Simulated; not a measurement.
## LuCuS₂

Method: PBE, scalar-relativistic; no spin polarisation; PAW, 420 eV, Γ-centred 10×10×6 mesh, 0.05 eV Gaussian smearing. The datasets are the program's generated set soft_2.

```
Cu Lu S
1.0
     3.86396    0.00000    0.00000
    -1.93198    3.34629    0.00000
     0.00000    0.00000    6.09924
Cu Lu S
1 1 2
Direct
  0.66667 0.33333 0.39572
  0.33333 0.66667 0.00331
  0.66667 0.33333 0.77342
  0.00000 0.00000 0.27055
```

The chain of runs began from a structure of the Materials Project database, expanded in volume; all values here are this work's own. Such entries can be computed or ordered models and not known phases.

The cell above was scaled in volume, and shape and atoms were relaxed at each volume within its symmetry. Energies are counted from the cell above.

Cell and atoms are those of this level's equilibrium.

| V (Å³/atom) | ΔE (meV/atom) | P (GPa) | gap on the mesh (eV) |
| --- | --- | --- | --- |
| 18.63 | 16.0 | 5.0 | 1.25 |
| 18.93 | 8.2 | 3.5 | 1.29 |
| 19.32 | 2.0 | 1.6 | 1.34 |
| 19.72 | 0.0 | 0.0 | 1.39 |
| 20.11 | 1.8 | -1.5 | 1.43 |
| 20.50 | 7.1 | -2.8 | 1.47 |
| 21.10 | 20.6 | -4.5 | 1.52 |
| 21.69 | 39.8 | -5.9 | 1.43 |

(1) What do the points give for the equilibrium volume, the bulk modulus and its pressure derivative (third-order Birch–Murnaghan)?

Answer:

(1) V0 = 19.71 Å³/atom, B0 = 77 GPa, B0′ = 4.7.

B0·V0 = 77.4 GPa × 19.71 Å³ = 9.53 eV/atom sets the scale: near the minimum ΔE ≈ ½ B0 V0 x², with x = V/V0 − 1, and a pressure of 0.8 GPa squeezes the volume by about 1 %. At the ends of the curve: x = −5.5 % predicts 14.4 meV/atom and the run gives 16.0; x = +10.0 % predicts 47.7 meV/atom and the run gives 39.8. Compression costs more and expansion less than the parabola says, since the crystal stiffens as it shrinks; B0′ measures that.

Semilocal functionals underestimate band gaps, commonly by a third or more. No spin–orbit coupling, a notable omission for heavy elements.

Wall times with 4 atoms in the input, where recorded: PBE fixed-volume relaxation (7 runs), 77 s to 1.9 min each; PBE single point, 2.3 min. They ran on 2 threads of Arm Neoverse N1. Launch command: `dft run input.yaml --threads 2 --pin off --max-ram 2662MiB --backend cpu --events-out ev --progress --plain --runs-dir out`. The times give a sense of scale, and aren't a controlled comparison. The hosts were shared, so the times are rough. The program was a development build.
